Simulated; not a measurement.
Input and command of a calculation (plane waves; scalar-relativistic PAW potentials unless the input names others):

```yaml
crystal:
  lattice:
    - [4.095, 0.0, 0.0]
    - [0.0, 4.095, 0.0]
    - [0.0, 0.0, 4.095]
  atoms:
    - { symbol: Sc, position: [0.0, 0.0, 0.0] }
    - { symbol: Ga, position: [0.0, 0.5, 0.5] }
    - { symbol: Ga, position: [0.5, 0.0, 0.5] }
    - { symbol: Ga, position: [0.5, 0.5, 0.0] }
basis:
  ecutwfc: 420
kpoints:
  mp_grid: { grid: [10, 10, 10] }
hamiltonian:
  xc: pbesol
scf:
  occupations: { method: gaussian, width: 0.1 }
  max_iter: 100
output:
  forces: true
  eigenvalues: true
  stress: true
relax:
  adjacent_minimum: "off"
  f_tol: 0.005
  max_steps: 80
  cell: { stress_tol: 0.05 }
magnetization:
  spin_polarized: [1, 2]
```

```bash
dft run input.yaml --threads 1 --pin off --max-ram 4096MiB --backend cpu --events-out ev --progress --plain --runs-dir out
```

Task: Will this input run?

Result: The program refuses it, because of a value of the wrong type (magnetization.spin_polarized: not typed → [1, 2]). Without that key it is accepted.

Abridged log:
```
Error: YAML parse error: error: line 30 column 19: expected string scalar
  --> <input>:30:19
   |
28 |   cell: { stress_tol: 0.05 }
29 | magnetization:
30 |   spin_polarized: [1, 2]
   |                   ^ expected string scalar
```

Cost: 1 run of about 0.092 core-minutes, on Intel Xeon Platinum 8259CL (Skylake/Cascade Lake) (shared hosts).